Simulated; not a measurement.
**Mo2C: convergence with scf exx energy threshold**

Input of the first run (scf exx energy threshold 0.01); the others differ in this setting and in those tied to it:

File input.yaml:

```yaml
crystal:
  lattice:
    - [3.0560497016, 0.0, 0.0]
    - [-1.5280248508, 2.6466166768, 0.0]
    - [0.0, 0.0, 4.63895685]
  atoms:
    - { symbol: Mo, position: [0.6666666667, 0.3333333333, 0.75023157] }
    - { symbol: Mo, position: [0.3333333333, 0.6666666667, 0.24976843] }
    - { symbol: C, position: [0.0, 0.0, 0.5] }
hamiltonian:
  xc: pbe0
  pseudopotentials: { kind: paw }
kpoints:
  mp_grid: { grid: [5, 5, 3] }
scf:
  occupations: { method: fermi_dirac, width: 0.1 }
  exx: { energy_threshold: 0.01 }
output:
  forces: true
  stress: true
  eigenvalues: true
```

Potentials or basis: built-in PAW.

Launch:

```bash
$ dft run input.yaml --threads 2 --pin off --max-ram 5632MiB --backend cpu --events-out ev --progress --plain --runs-dir out
```

The cell comes from a database or a generator and needn't be the stable form of this composition.

Hardware: 2 threads of Arm Neoverse V2, on a shared host.

```tsv
scf exx energy threshold	energy less the tightest run, at zero smearing (meV/atom)	pressure (GPa)	largest force (eV/Å)	SCF cycles	CPU time (s)	peak memory (GiB)
0.01	2.23	-7.07	0.458	56	49	0.68
0.001	0.00	-6.96	0.423	56	49	0.68
0.0001	0.00	-6.96	0.423	56	48	0.68
1e-05	0.00	-6.96	0.423	55	48	0.68
1e-06	0.00	-6.96	0.423	55	48	0.68
1e-07	0.00	-6.96	0.423	59	50	0.68
```

Against the tightest run, the energy stays within 1 meV/atom from 0.001 on; the pressure stays within 0.1 GPa from 0.001 on; the largest force stays within 0.005 eV/Å from 0.001 on. The tightest run that finished is the yardstick and may itself not be fully converged.

Caveat, for the tightest run too: the k mesh is coarse (spacing up to 0.47 Å⁻¹), so the values aren't converged, least of all with exact exchange; the PAW data sets come from PBE, with cores solved anew for the run's functional, which leaves a small shift of forces and pressure; the thresholds are loose for stress.
